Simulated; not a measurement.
FeI2 under changes of volume

One of the cells (31.804 Å³/atom); the others are scaled copies at fixed shape and fractional positions:

```
I Fe
1.0
     4.04000    0.00000    0.00000
    -2.02000    3.49874    0.00000
     0.00000    0.00000    6.75000
I Fe
2 1
Direct
  0.66667 0.33333 0.75000
  0.33333 0.66667 0.25000
  0.00000 0.00000 0.00000
```

```yaml
Program: an electronic-structure code
Functional: PBE
Potentials_or_basis: built-in PAW large core
Cutoff: "420 eV (not typed: the program's choice for these potentials)"
k_mesh: 8 × 8 × 4
Occupations: fermi-dirac, width 0.05 eV
Spin: collinear spin, ferromagnetic start
Starting_moments: "[0.0, 0.0, 3.0] μB"
```

```csv
volume (Å³/atom),energy over the lowest point (meV/atom),pressure (GPa),largest force (eV/Å)
29.895,2.23,1.0,0.303
30.531,0.00,0.2,0.404
31.167,0.86,-0.5,0.497
31.804,4.45,-1.2,0.581
32.440,?,?,?
33.076,18.67,-2.3,0.729
33.712,28.77,-2.7,0.793
```

What does the run at 32.440 Å³/atom give?

Energy over the lowest point 10.48 meV/atom; pressure -1.7 GPa; largest force 0.658 eV/Å.

Worked out: A Birch-Murnaghan fit of order 3 (a polynomial in V^(-2/3)) to the other rows has its minimum at 30.66 Å³/atom with B0 = V·E''(V) = 36 GPa and B' = 4.7 at fixed shape and positions, which overstates the stiffness. It gives 10.48 meV/atom at 32.440 Å³/atom, against the run's 10.48, and -dE/dV = -1.8 GPa, against -1.7.

Energies are extrapolated to zero smearing.

Caveats: this set keeps more shells in the core, which shifts pressures and gaps; the cell's inner coordinates are idealised or old, which leaves forces on the atoms; this functional lacks dispersion, which binds the layers, so the pressure and a relaxed spacing across them are unreliable.

Timing: 7 timed runs behind this (PBE single point; inputs of 3 atoms) needed 5.7 to 7.5 s of wall time each (median 5.9 s), on 2 threads of Arm Neoverse V2. Launch command: `dft run input.yaml --threads 2 --pin off --max-ram 5120MiB --backend cpu --events-out ev --progress --plain --runs-dir out`. The hosts were shared, so the times are rough. The program was a development build.
